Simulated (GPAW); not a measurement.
## HgPd (Potarite): phonons with OLYP

Crystal: HgPd (Potarite).

```
CELL_PARAMETERS angstrom
3.02600 0.00000 0.00000
0.00000 3.02600 0.00000
0.00000 0.00000 3.70200
ATOMIC_POSITIONS crystal
Hg 0.00000 0.00000 0.00000
Pd 0.50000 0.50000 0.50000
```

```yaml
Program: GPAW 26.7.0
Task: phonons
Functional: OLYP
Potentials_or_basis: PAW data sets generated in the run's folder for this functional
Cutoff: 510 eV
Basis: pw
k_mesh: 9 × 9 × 7
Occupations: fermi-dirac, width 0.05 eV
Spin: no spin polarisation
Eigensolver: davidson
Maxiter: 150
Convergence: density=1e-06 eigenstates=1e-09
Supercell: 1 × 1 × 1
Supercell_k_mesh: 9 × 9 × 7
Displacement: 0.01
Relaxed_first: cell
Ecut_relax: 600
```

```yaml
Relaxed_volume: 18.22 Å³/atom
Relaxed_cell: a = 3.088 Å, b = 3.088 Å, c = 3.822 Å, α = 90.00°, β = 90.00°, γ = 90.00°
Space_group_after_relaxing_to_0.05_Å: P4/mmm (No. 123)
Pressure_after_relaxing: 0.0 GPa
Band_gap_on_the_k_mesh: none (metal or under the smearing width)
Highest_phonon_frequency_at_Γ: 140 cm⁻¹
```

Final structure:
```
Hg Pd
1.0
     3.08800    0.00000    0.00000
     0.00000    3.08800    0.00000
     0.00000    0.00000    3.82178
Hg Pd
1 1
Direct
  0.00000 0.00000 0.00000
  0.50000 0.50000 0.50000
```

Levels at points of the mesh, in eV from the Fermi level:
| k point | band 13 | band 14 | band 15 | band 16 | band 17 | band 18 | band 19 | band 20 | band 21 |
| --- | --- | --- | --- | --- | --- | --- | --- | --- | --- |
| (0.00, 0.00, 0.00) | -3.16 | -2.69 | -1.54 | -1.54 | -1.37 | 2.60 | 7.71 | 8.15 | 8.15 |

Phonon frequencies in cm⁻¹ (negative: imaginary):
| q point | frequencies |
| --- | --- |
| (0.000, 0.000, 0.000) | 0 0 0 107 107 140 |

Run time: 9.4 min on 1 thread of Arm Neoverse V1 (shared host), peak memory 0.36 GiB.

Caveat: the cutoff is short for stress and forces, so pressures can be off by a GPa or more. Spin-orbit coupling is left out, which matters for the levels of Hg.
